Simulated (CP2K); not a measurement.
Write the native input for CP2K 2026.2 that does the following.

```yaml
Task: single point
Functional: PBEsol
Potentials_or_basis: POTENTIAL_UZH Sb GTH-PBE-q5, As GTH-PBE-q5; TZVP-MOLOPT-PBE-GTH basis
Density_cutoff: 6123 eV
k_mesh: 8 × 8 × 8
Occupations: fermi-dirac, width 0.05 eV
Spin: no spin polarisation
SCF_solver: diagonalisation with k points
Quickstep_method: GPW
EPS_DEFAULT: 1.0E-10
EPS_SCF: 1.0E-6
MAX_SCF: 100
SCF_GUESS: ATOMIC
k_points_reduced_by_the_point_group: yes
Mesh_centred_on_Gamma: yes
CHOLESKY: OFF
EPS_EIGVAL: 1.0E-7
MIXING_METHOD: BROYDEN_MIXING
MIXING_ALPHA: 0.4
NBUFFER: 8
NGRIDS: 4
Basis_sets: Sb TZVP-MOLOPT-PBE-GTH-q5, As TZVP-MOLOPT-PBE-GTH-q5
Potentials: Sb GTH-PBE-q5 of POTENTIAL_UZH, As GTH-PBE-q5 of POTENTIAL_UZH
ADDED_MOS: "[10]"
REL_CUTOFF_Ry: 60 Ry
MIXING_BETA_1/bohr: 1.5 1/bohr
CUTOFF_of_the_grids: 450 Ry
```

Crystal: SbAs.

```xyz
2
Lattice="4.3957 0.0000 0.0000 2.5157 3.6046 0.0000 2.5157 1.3121 3.3574" Properties=species:S:1:pos:R:3 pbc="T T T"
Sb    7.2674    3.7903    2.5882
As    2.1598    1.1264    0.7692
```

The cell is a database's computed one.

These files were run (other wordings do the same):

sbas_scf.inp

```
&GLOBAL
  PROJECT sbas_scf
  RUN_TYPE ENERGY_FORCE
  PRINT_LEVEL LOW
&END GLOBAL
&FORCE_EVAL
  METHOD QS
  STRESS_TENSOR ANALYTICAL
  &DFT
    BASIS_SET_FILE_NAME BASIS_MOLOPT_UZH
    POTENTIAL_FILE_NAME POTENTIAL_UZH
    &MGRID
      CUTOFF 450
      REL_CUTOFF 60
      NGRIDS 4
    &END MGRID
    &QS
      METHOD GPW
      EPS_DEFAULT 1.0E-10
    &END QS
    &KPOINTS
      SCHEME MONKHORST-PACK 8 8 8
      GAMMA_CENTERED T
      SYMMETRY T
      SYMMETRY_BACKEND SPGLIB
    &END KPOINTS
    &SCF
      SCF_GUESS ATOMIC
      EPS_SCF 1.0E-6
      MAX_SCF 100
      ADDED_MOS 10
      CHOLESKY OFF
      EPS_EIGVAL 1.0E-7
      &DIAGONALIZATION ON
        ALGORITHM STANDARD
      &END DIAGONALIZATION
      &MIXING ON
        METHOD BROYDEN_MIXING
        ALPHA 0.4
        BETA 1.5
        NBUFFER 8
      &END MIXING
      &SMEAR ON
        METHOD FERMI_DIRAC
        ELECTRONIC_TEMPERATURE 580.23
      &END SMEAR
    &END SCF
    &XC
      &XC_FUNCTIONAL
        &GGA_X_PBE_SOL
        &END GGA_X_PBE_SOL
        &GGA_C_PBE_SOL
        &END GGA_C_PBE_SOL
      &END XC_FUNCTIONAL
    &END XC
    &PRINT
      &KPOINTS ON
      &END KPOINTS
      &MULLIKEN ON
      &END MULLIKEN
      &MO ON
        ENERGIES T
        OCCUPATION_NUMBERS T
        &EACH
          QS_SCF 0
        &END EACH
        ADD_LAST NUMERIC
      &END MO
      &LOWDIN ON
      &END LOWDIN
      &HIRSHFELD ON
        SHAPE_FUNCTION DENSITY
      &END HIRSHFELD
    &END PRINT
  &END DFT
  &SUBSYS
    &CELL
      ABC 4.3957148216 4.3957148215 4.3957148216
      ALPHA_BETA_GAMMA 55.0881542042 55.0881542040 55.0881542036
      PERIODIC XYZ
    &END CELL
    &COORD
      SCALED
      Sb  0.7709015900 0.7709015900 0.7709015900
      As  0.2291004100 0.2291004100 0.2291004100
    &END COORD
    &KIND Sb
      BASIS_SET TZVP-MOLOPT-PBE-GTH-q5
      POTENTIAL GTH-PBE-q5
    &END KIND
    &KIND As
      BASIS_SET TZVP-MOLOPT-PBE-GTH-q5
      POTENTIAL GTH-PBE-q5
    &END KIND
    &PRINT
      &ATOMIC_COORDINATES ON
      &END ATOMIC_COORDINATES
      &CELL ON
      &END CELL
    &END PRINT
  &END SUBSYS
  &PRINT
    &FORCES ON
    &END FORCES
    &STRESS_TENSOR ON
    &END STRESS_TENSOR
  &END PRINT
&END FORCE_EVAL
```

Potentials or basis: POTENTIAL_UZH Sb GTH-PBE-q5, As GTH-PBE-q5; TZVP-MOLOPT-PBE-GTH basis.

The run is started by

```console
$ OMP_NUM_THREADS=1 cp2k.psmp -i sbas_scf.inp -o sbas_scf.out
```

It gave:

```
Pressure               : 0.6 GPa
Largest force          : 0.364 eV/Å
Band gap on the k mesh : none (metal or under the smearing width)
Mulliken charges       : Sb +0.16; As -0.16 e
Hirshfeld charges      : Sb +0.08; As -0.08 e
```

Caveat: Mulliken charges move with the basis; the potentials were made for another functional, which shifts forces and pressure; the basis of atomic orbitals isn't converged, which shifts pressures, moduli and gaps.

It took 17 s on 1 thread of Arm Neoverse V2, on a shared host, peak memory 0.3 GiB.
